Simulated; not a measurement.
A relaxation computed with an electronic-structure code, from input to last step.

```yaml
crystal:
  lattice:
    - [4.315336, -4.176558, 0.0]
    - [4.315336, 4.176558, 0.0]
    - [-0.142675, 0.0, 4.047499]
  atoms:
    - { symbol: Cd, position: [0.002262, 0.997738, 0.0] }
    - { symbol: H, position: [0.803049, 0.602346, 0.794476] }
    - { symbol: H, position: [0.397654, 0.196951, 0.205524] }
    - { symbol: H, position: [0.735942, 0.638558, 0.181775] }
    - { symbol: H, position: [0.225372, 0.405034, 0.107987] }
    - { symbol: H, position: [0.361442, 0.264058, 0.818225] }
    - { symbol: H, position: [0.594966, 0.774628, 0.892013] }
    - { symbol: "N", position: [0.278989, 0.248499, 0.033834] }
    - { symbol: "N", position: [0.751501, 0.721011, 0.966166] }
    - { symbol: Cl, position: [0.773826, 0.226174, 0.5] }
    - { symbol: Cl, position: [0.226997, 0.773003, 0.5] }
basis:
  ecutwfc: 420
kpoints:
  mp_grid: { grid: [4, 4, 6] }
hamiltonian:
  xc: pbe
  dispersion: d3bj
scf:
  occupations: { method: gaussian, width: 0.02 }
output:
  forces: true
  stress: true
  eigenvalues: true
relax:
  adjacent_minimum: "off"
  f_tol: 0.02
  max_steps: 70
  cell: { stress_tol: 0.1 }
```

```bash
dft run input.yaml --threads 2 --pin off --max-ram 5120MiB --backend cpu --events-out ev --progress --plain --runs-dir out
```

The calculation used DFT PBE+D3(BJ), scalar-relativistic, plane waves, PAW.

Of 9 frames 9 are shown, positions in Å and forces in eV/Å; the SCF threshold varies from step to step. Steps run on the plane waves of an earlier cell, with a Pulay correction in the pressure. The basis is chosen afresh for the last frame, the zero of the energies, and can be on the way; energy and pressure step there, also at an unchanged geometry.

```xyz
11
Lattice="4.3153 -4.1766 0.0000 4.3153 4.1766 0.0000 -0.1427 0.0000 4.0475" Properties=species:S:1:pos:R:3:forces:R:3 pbc="T T T" step=1 free_energy_over_end_meV_per_atom=8.75 pressure_GPa=-1.30
Cd    4.3153    4.1577    0.0000    0.0000    0.0210    0.0000
H     5.9514   -0.8382    3.2156   -0.0280    0.0340    0.0620
H     2.5366   -0.8382    0.8319    0.0280    0.0340   -0.0620
H     5.9055   -0.4067    0.7357   -0.0190   -0.0140    0.0510
H     2.7050    0.7504    0.4371    0.0540    0.0690    0.0530
H     2.5825   -0.4067    3.3118    0.0190   -0.0140   -0.0510
H     5.7830    0.7504    3.6104   -0.0540    0.0690   -0.0530
N     2.2715   -0.1273    0.1369   -0.0300   -0.0430    0.0800
N     6.2165   -0.1273    3.9106    0.0300   -0.0430   -0.0800
Cl    4.2440   -2.2873    2.0238    0.0000   -0.0590    0.0000
Cl    4.2440    2.2804    2.0238    0.0000   -0.0540    0.0000
11
Lattice="4.1921 -4.0700 0.0138 4.1921 4.0700 0.0138 -0.1257 0.0000 3.9710" Properties=species:S:1:pos:R:3:forces:R:3 pbc="T T T" step=2 free_energy_over_end_meV_per_atom=0.42 pressure_GPa=-0.34
Cd    4.1921    4.0211    0.0138    0.0000    0.0180    0.0000
H     5.7041   -0.8683    3.2355   -0.0310    0.0750    0.0520
H     2.5544   -0.8683    0.7631    0.0310    0.0750   -0.0520
H     5.6727   -0.3141    0.8000    0.0220    0.0450   -0.1090
H     2.6873    0.7529    0.4917    0.0120   -0.0110    0.0250
H     2.5858   -0.3141    3.1986   -0.0220    0.0450    0.1090
H     5.5712    0.7529    3.5069   -0.0120   -0.0110   -0.0250
N     2.2663   -0.1100    0.1290   -0.0020   -0.1110   -0.0970
N     5.9922   -0.1100    3.8696    0.0020   -0.1110    0.0970
Cl    4.1293   -2.2371    1.9993    0.0000    0.0220    0.0000
Cl    4.1293    2.1276    1.9993    0.0000   -0.0370    0.0000
11
Lattice="4.1231 -4.0311 0.0208 4.1231 4.0311 0.0208 -0.1168 0.0000 3.9738" Properties=species:S:1:pos:R:3:forces:R:3 pbc="T T T" step=3 free_energy_over_end_meV_per_atom=-0.78 pressure_GPa=-0.41
Cd    4.1231    3.9625    0.0208    0.0000   -0.0500    0.0000
H     5.5425   -0.9174    3.3472    0.0410    0.1760    0.0500
H     2.5870   -0.9174    0.6683   -0.0410    0.1760   -0.0500
H     5.5261   -0.2044    0.8500    0.1310    0.0820   -0.2640
H     2.6464    0.7334    0.5622   -0.0250   -0.1910   -0.0810
H     2.6034   -0.2044    3.1655   -0.1310    0.0820    0.2640
H     5.4831    0.7334    3.4533    0.0250   -0.1910    0.0810
N     2.2629   -0.1118    0.1100    0.1430   -0.0350   -0.1300
N     5.8666   -0.1118    3.9055   -0.1430   -0.0350    0.1300
Cl    4.0647   -2.2211    2.0078    0.0000   -0.0160    0.0000
Cl    4.0647    2.0647    2.0078    0.0000    0.0040    0.0000
11
Lattice="4.1288 -4.0420 0.0185 4.1288 4.0420 0.0185 -0.1192 0.0000 3.9847" Properties=species:S:1:pos:R:3:forces:R:3 pbc="T T T" step=4 free_energy_over_end_meV_per_atom=-0.84 pressure_GPa=0.63
Cd    4.1288    3.9598    0.0185    0.0000   -0.0170    0.0000
H     5.5470   -0.9110    3.3667   -0.0450   -0.1480   -0.1480
H     2.5915   -0.9110    0.6549    0.0450   -0.1480    0.1480
H     5.5506   -0.1844    0.8324   -0.1210    0.0210    0.3070
H     2.6421    0.7216    0.5694    0.0670    0.1660    0.0960
H     2.5879   -0.1844    3.1892    0.1210    0.0210   -0.3070
H     5.4964    0.7216    3.4522   -0.0670    0.1660   -0.0960
N     2.2599   -0.1096    0.1127   -0.2470   -0.0340    0.0590
N     5.8786   -0.1096    3.9090    0.2470   -0.0340   -0.0590
Cl    4.0693   -2.2459    2.0108    0.0000    0.0060    0.0000
Cl    4.0693    2.0661    2.0108    0.0000    0.0020    0.0000
11
Lattice="4.1209 -4.0449 0.0120 4.1209 4.0449 0.0120 -0.1250 0.0000 3.9908" Properties=species:S:1:pos:R:3:forces:R:3 pbc="T T T" step=5 free_energy_over_end_meV_per_atom=-1.36 pressure_GPa=0.09
Cd    4.1209    3.9467    0.0120    0.0000   -0.0060    0.0000
H     5.5194   -0.9199    3.3726    0.0130   -0.0030    0.0110
H     2.5975   -0.9199    0.6422   -0.0130   -0.0030   -0.0110
H     5.5366   -0.1516    0.8295    0.0160   -0.0020    0.0080
H     2.6220    0.7185    0.5875   -0.0210   -0.0010   -0.0010
H     2.5803   -0.1516    3.1853   -0.0160   -0.0020   -0.0080
H     5.4948    0.7185    3.4273    0.0210   -0.0010    0.0010
N     2.2493   -0.1121    0.1092    0.0870    0.0090    0.0260
N     5.8675   -0.1121    3.9057   -0.0870    0.0090   -0.0260
Cl    4.0584   -2.2582    2.0074    0.0000    0.0150    0.0000
Cl    4.0584    2.0569    2.0074    0.0000   -0.0160    0.0000
11
Lattice="4.1234 -4.0454 0.0115 4.1234 4.0454 0.0115 -0.1256 0.0000 3.9955" Properties=species:S:1:pos:R:3:forces:R:3 pbc="T T T" step=6 free_energy_over_end_meV_per_atom=-1.38 pressure_GPa=-0.01
Cd    4.1234    3.9389    0.0115    0.0000    0.0000    0.0000
H     5.5149   -0.9256    3.3874   -0.0030   -0.0020    0.0010
H     2.6063   -0.9256    0.6310    0.0030   -0.0020   -0.0010
H     5.5418   -0.1338    0.8301   -0.0010    0.0040   -0.0010
H     2.6171    0.7160    0.6006    0.0020    0.0000   -0.0010
H     2.5794   -0.1338    3.1883    0.0010    0.0040    0.0010
H     5.5041    0.7160    3.4178   -0.0020    0.0000    0.0010
N     2.2546   -0.1117    0.1105   -0.0040   -0.0010    0.0010
N     5.8666   -0.1117    3.9078    0.0040   -0.0010   -0.0010
Cl    4.0606   -2.2618    2.0092    0.0000   -0.0090    0.0000
Cl    4.0606    2.0487    2.0092    0.0000    0.0090    0.0000
11
Lattice="4.1234 -4.0454 0.0115 4.1234 4.0454 0.0115 -0.1256 0.0000 3.9955" Properties=species:S:1:pos:R:3:forces:R:3 pbc="T T T" step=7 free_energy_over_end_meV_per_atom=0.05 pressure_GPa=-0.14
Cd    4.1234    3.9389    0.0115    0.0000    0.0000    0.0000
H     5.5149   -0.9256    3.3874   -0.0040   -0.0050   -0.0010
H     2.6063   -0.9256    0.6310    0.0040   -0.0050    0.0010
H     5.5418   -0.1338    0.8301   -0.0030    0.0040    0.0020
H     2.6171    0.7160    0.6006    0.0030    0.0030    0.0010
H     2.5794   -0.1338    3.1883    0.0030    0.0040   -0.0020
H     5.5041    0.7160    3.4178   -0.0030    0.0030   -0.0010
N     2.2546   -0.1117    0.1105   -0.0090   -0.0010    0.0000
N     5.8666   -0.1117    3.9078    0.0090   -0.0010    0.0000
Cl    4.0606   -2.2618    2.0092    0.0000   -0.0090    0.0000
Cl    4.0606    2.0487    2.0092    0.0000    0.0090    0.0000
11
Lattice="4.1082 -4.0353 0.0161 4.1082 4.0353 0.0161 -0.1207 0.0000 3.9952" Properties=species:S:1:pos:R:3:forces:R:3 pbc="T T T" step=8 free_energy_over_end_meV_per_atom=-0.14 pressure_GPa=0.00
Cd    4.1082    3.9267    0.0161    0.0000    0.0000    0.0000
H     5.4906   -0.9287    3.4015   -0.0020   -0.0010    0.0020
H     2.6051   -0.9287    0.6259    0.0020   -0.0010   -0.0020
H     5.5135   -0.1231    0.8378   -0.0030    0.0010    0.0010
H     2.6109    0.7130    0.6098    0.0010    0.0010    0.0000
H     2.5822   -0.1231    3.1896    0.0030    0.0010   -0.0010
H     5.4848    0.7130    3.4177   -0.0010    0.0010    0.0000
N     2.2515   -0.1115    0.1118    0.0000    0.0000    0.0000
N     5.8442   -0.1115    3.9156    0.0000    0.0000    0.0000
Cl    4.0478   -2.2571    2.0137    0.0000   -0.0020    0.0000
Cl    4.0478    2.0397    2.0137    0.0000    0.0010    0.0000
11
Lattice="4.1082 -4.0353 0.0161 4.1082 4.0353 0.0161 -0.1207 0.0000 3.9952" Properties=species:S:1:pos:R:3:forces:R:3 pbc="T T T" step=9 free_energy_over_end_meV_per_atom=0.00 pressure_GPa=0.00
Cd    4.1082    3.9267    0.0161    0.0000    0.0000    0.0000
H     5.4906   -0.9287    3.4015   -0.0020   -0.0020    0.0020
H     2.6051   -0.9287    0.6259    0.0020   -0.0020   -0.0020
H     5.5135   -0.1231    0.8378   -0.0030    0.0010    0.0010
H     2.6109    0.7130    0.6098    0.0010    0.0010    0.0000
H     2.5822   -0.1231    3.1896    0.0030    0.0010   -0.0010
H     5.4848    0.7130    3.4177   -0.0010    0.0010    0.0000
N     2.2515   -0.1115    0.1118    0.0000    0.0000    0.0000
N     5.8442   -0.1115    3.9156    0.0000    0.0000    0.0000
Cl    4.0478   -2.2571    2.0137    0.0000   -0.0020    0.0000
Cl    4.0478    2.0397    2.0137    0.0000    0.0010    0.0000
```

Time: 88 s on 2 threads of Arm Neoverse V1, on a shared host, peak memory 0.47 GiB.